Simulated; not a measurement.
# Na₆S₂ClO₈F: gradients before and after relaxing the atoms

Start: an entry of the Crystallography Open Database (COD), taken as it stands.

Space group Fm-3m (No. 225); a = 10.0800 Å.

```
site  Wyckoff  site symmetry       x       y       z
  Na      24e           4m.m  0.2260  0.5000  0.5000
   S       8c           -43m  0.2500  0.2500  0.2500
  Cl       4b           m-3m  0.5000  0.5000  0.5000
   O      32f            .3m  0.1640  0.1640  0.1640
   F       4a           m-3m  0.0000  0.0000  0.0000
```

One atom of each set is listed; the run and its k-mesh use a cell of 18 atoms with edges of 7.13, 7.13, 7.13 Å.

All values are calculated (DFT, PBE, plane waves and PAW, scalar-relativistic, 420 eV cutoff, Γ-centred 4×4×4 k-points, Fermi–Dirac smearing 0.02 eV), not measured.

The largest force at the start is 0.29 eV/Å. Relaxing the ions at fixed cell moves them by 0.027 Å at most (atom 3, Na) and 0.016 Å rms.

| site | moved (Å) | first shell before | first shell after | V_zz before (10²¹ V/m²) | η before |
| --- | --- | --- | --- | --- | --- |
| Na | 0.027 | 1 F at 2.28 Å, 4 O at 2.42 Å, 1 Cl at 2.76 Å | 1 F at 2.25 Å, 4 O at 2.42 Å, 1 Cl at 2.79 Å | -0.14 | 0.00 |
| O | 0.006 | 1 S at 1.50 Å | 1 S at 1.50 Å | 13.72 | 0.00 |

Q: What are V_zz and η after the relaxation?

A: 

| site | V_zz after | η after | change of V_zz |
| --- | --- | --- | --- |
| Na | -0.14 | 0.00 | 0.00 |
| O | 13.56 | 0.00 | -0.16 |

The largest change of V_zz is on O, from 13.72 to 13.56. In per cent, |V_zz| changes by -1 on O (all sites that start above 0.5). Sites without a gradient aren't listed.

Of two timed runs behind this (inputs of 18 atoms), the shorter took 14 s of wall time and the longer 28 s, on one thread of Arm Neoverse V2. Launch command: `dft run input.yaml --threads 1 --pin off --max-ram 2560MiB --backend cpu --events-out ev --progress --plain --runs-dir out`. The hosts were shared, and the program was a development build.
